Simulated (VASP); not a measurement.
The system is Sn2Ir.

```
Ir Sn
1.0
     0.00000    3.16900    3.16900
     3.16900    0.00000    3.16900
     3.16900    3.16900    0.00000
Ir Sn
1 2
Cartesian
  0.0000 0.0000 0.0000
  4.7535 4.7535 4.7535
  1.5845 1.5845 1.5845
```

* Program: VASP 6.6.1
* Task: single point
* Functional: PBEsol
* Potentials or basis: VASP PAW PBE potentials, release 64 (Ir, Sn_d)
* Cutoff: 520 eV
* k mesh: 7 × 7 × 7
* Occupations: fermi-dirac, width 0.05 eV
* Spin: no spin polarisation

On this cell: pressure 0.2 GPa; largest force zero by symmetry; band gap on the k mesh none (metal or under the smearing width).

The same run follows on a disturbed copy (atoms moved at random, drawn with an rms of 0.05 Å):

```
Ir Sn
1.0
     0.00000    3.16900    3.16900
     3.16900    0.00000    3.16900
     3.16900    3.16900    0.00000
Ir Sn
1 2
Cartesian
  0.0261 -0.0597 -0.0051
  4.7025 4.7392 4.7756
  1.5956 1.5627 1.5994
```

Task: What does the disturbed cell give?

Result: The energy (extrapolated to zero smearing) moves by +9.9 meV/atom; pressure 0.5 GPa; largest force 0.561 eV/Å; band gap on the k mesh none (metal or under the smearing width).

Forces in eV/Å, atoms in the order of the input:
```
Ir  -0.390  0.331  0.154
Sn   0.523 -0.186 -0.080
Sn  -0.133 -0.145 -0.074
```

Stress tensor (GPa, compression positive):
```
 0.62 -0.09  0.01
-0.09  0.44 -0.96
 0.01 -0.96  0.48
```

Caveats: the PAW data sets were made with another functional, which shifts forces and pressure a little.

Cost: of two timed runs behind this (PBEsol single point; inputs of 3 atoms), the shorter needed 31 s of wall time and the longer 4.4 min, on one MPI rank of Intel Xeon Platinum 8259CL (Skylake/Cascade Lake). Launch command: `mpirun -np 1 vasp_std > vasp.out`. The hosts were shared with other jobs, which can slow a run.
